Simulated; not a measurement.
A 4-atom cell of SnS started from a crystallographic database, relaxed with r2SCAN+rVV10, was run under altered settings. All numbers are computed, without spin polarisation but where a row says otherwise.

```
Sn S
1.0
     2.03032   -5.78955    0.00000
     2.03032    5.78955    0.00000
     0.00000    0.00000    4.06471
Sn S
2 2
Direct
  0.87475 0.12525 0.25000
  0.12525 0.87475 0.75000
  0.65244 0.34756 0.25000
  0.34756 0.65244 0.75000
```

The base run's other keys:
```yaml
kpoints:
  mp_grid: { grid: [4, 4, 4] }
hamiltonian:
  xc: hse06
scf:
  occupations: { method: fixed }
  n_extra_bands: 5
```

It takes 19 iterations with 1889 plane waves at 420 eV and 21 k points, and leaves a mean stress of +0.49 GPa. The gap over this mesh is 0.800 eV. It ran on 4 threads of AMD EPYC 9R45 96-Core Processor (Zen 5), with other jobs on the host.

Outcomes, with energy and stress as changes against the base:
```tsv
setting	outcome	ΔF (meV/atom)	Δ mean stress (GPa)	gap on the mesh (eV)	iterations	wall time
PBE hybrid, exx coeff 0.35, omega 0.5 1/Å	converged	–	+0.1	0.597	20	18 s
PBE hybrid, exx coeff 0.75, unscreened	converged	–	-2.8	3.637	27	22 s
basis.ecutrho_ratio: 12	converged	0.0	0.0	0.800	19	20 s
```
A dash marks a value that wasn't obtained or can't be compared. Stress is positive in compression. The base took 17 s.

- PBE hybrid, exx coeff 0.35, omega 0.5 1/Å. That is 35 % exact exchange, screened with ω = 0.5 1/Å, against HSE06's 25 % screened at 0.208 1/Å. The mean stress moves by +0.1 GPa and the gap on the mesh by -0.203 eV (to 0.597). Totals of different functionals aren't comparable.
- PBE hybrid, exx coeff 0.75, unscreened. That is 75 % exact exchange, at all ranges, against HSE06's 25 % screened at 0.208 1/Å. The mean stress moves by -2.8 GPa and the gap on the mesh by +2.837 eV (to 3.637). Totals of different functionals aren't comparable.

Within 1 meV an atom, 0.1 GPa and 0.005 eV of the base stay: basis.ecutrho_ratio: 12.

No spin-orbit coupling is included; it can move band edges with weight on the heavy atoms by tenths of an eV.

The program warns that its thresholds are loose for a hybrid's stress.

The meshes of the hybrids are coarse, so their gaps aren't converged to the digits shown.
